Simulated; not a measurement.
Crystal: BW2.

```xyz
6
Lattice="-2.7840 2.7840 2.3720 2.7840 -2.7840 2.3720 2.7840 2.7840 -2.3720" Properties=species:S:1:pos:R:3 pbc="T T T"
W     0.9421    1.8419    2.3720
W     1.8419   -0.9421    2.3720
W     1.8419    0.9421    0.0000
W     0.9421    3.7261    0.0000
B     0.0000    0.0000    3.5580
B     0.0000    0.0000    1.1860
```

- Program: an electronic-structure code
- Task: single point
- Functional: PBEsol
- Potentials or basis: built-in PAW
- Cutoff: 420 eV (not typed: the program's choice for these potentials)
- k mesh: 7 × 7 × 7
- Occupations: fermi-dirac, width 0.05 eV
- Spin: no spin polarisation

On this cell: pressure -3.4 GPa; largest force 0.107 eV/Å; band gap on the k mesh none (metal or under the smearing width).

The same run follows on a disturbed copy (atoms moved at random, drawn with an rms of 0.05 Å):

```
W B
1.0
    -2.78400    2.78400    2.37200
     2.78400   -2.78400    2.37200
     2.78400    2.78400   -2.37200
W B
4 2
Direct
  0.83219 0.65235 0.49690
  0.32833 0.83690 0.17120
  0.17000 0.33254 0.49698
  0.67920 0.17815 0.83718
  0.74743 0.74490 0.99381
  0.26054 0.25156 0.99761
```

What does the disturbed cell give?

The energy (extrapolated to zero smearing) moves by +24.6 meV/atom; pressure -2.9 GPa; largest force 1.765 eV/Å; band gap on the k mesh none (metal or under the smearing width).

Forces in eV/Å, atoms in the order of the input:
```
W    1.251 -0.887  0.873
W   -1.283 -0.027  0.512
W   -0.564  0.606 -0.288
W   -0.029  0.549 -0.973
B    0.474  0.006 -0.087
B    0.151 -0.247 -0.037
```

Stress tensor (GPa, compression positive):
```
-3.11 -0.43  0.09
-0.43 -2.61  0.94
 0.09  0.94 -2.88
```

Caveats: the PAW data sets come from PBE, with cores solved anew for the run's functional, which leaves a small shift of forces and pressure.

Cost: of two timed runs behind this (PBEsol single point; inputs of 6 atoms), the shorter took 7.1 s of wall time and the longer 24 s, on one thread of Intel Xeon at 2.3 GHz. Launch command: `dft run input.yaml --threads 1 --pin off --max-ram 3584MiB --backend cpu --events-out ev --progress --plain --runs-dir out`. The hosts were shared with other jobs. The program was a development build.
